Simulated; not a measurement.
Input of a run:

The input input.yaml:

```yaml
crystal:
  lattice:
    - [3.5155259648, 0.0, 0.0]
    - [-1.7577629824, 3.0445347932, 0.0]
    - [0.0, 0.0, 4.64297929]
  atoms:
    - { symbol: Cd, position: [0.0, 0.0, 0.0] }
    - { symbol: O, position: [0.3333333333, 0.6666666667, 0.240628] }
    - { symbol: O, position: [0.6666666667, 0.3333333333, 0.759372] }
    - { symbol: H, position: [0.3333333333, 0.6666666667, 0.44903928] }
    - { symbol: H, position: [0.6666666667, 0.3333333333, 0.55096072] }
hamiltonian:
  xc: rpbe
  pseudopotentials: { kind: paw }
kpoints:
  mp_grid: { grid: [9, 9, 6] }
scf:
  occupations: { method: fermi_dirac, width: 0.05 }
output:
  forces: true
  stress: true
  eigenvalues: true
relax:
  f_tol: 0.01
  max_steps: 40
  cell: { stress_tol: 0.05 }
```

Potentials or basis: built-in PAW.

Command:

```bash
$ dft run input.yaml --threads 2 --pin off --max-ram 5632MiB --backend cpu --events-out ev --progress --plain --runs-dir out
```

**Question.** Estimate the band gap on the k mesh.

**Answer.** 1.92 eV, indirect (least direct gap 2.02 eV).

**Question.** What does it give for the relaxed cell?

**Answer.** a = 3.638 Å, b = 3.638 Å, c = 5.496 Å, α = 90.00°, β = 90.00°, γ = 120.00°.

Final structure:
```
Cd O H
1.0
     3.63765    0.00000    0.00000
    -1.81883    3.15030    0.00000
     0.00000    0.00000    5.49583
Cd O H
1 2 2
Cartesian
  0.0000 0.0000 0.0000
  0.0000 2.1002 1.1033
  1.8188 1.0501 4.3925
  0.0000 2.1002 2.0728
  1.8188 1.0501 3.4230
```

Caveat: odd divisions of the mesh miss points on the zone boundary, where band edges often lie, so the gap on the mesh can be too wide; the plane-wave basis is chosen anew once the cell has moved, so the energies of steps on either side of that aren't comparable. A k mesh can miss the band edges.

Run time: the RPBE cell relaxation behind this (5 atoms in its input) needed 26 s of wall time on 2 threads of Intel Xeon 6975P-C (Granite Rapids), with a peak memory of 0.41 GiB. The host was shared, so the time is rough. The program was a development build.
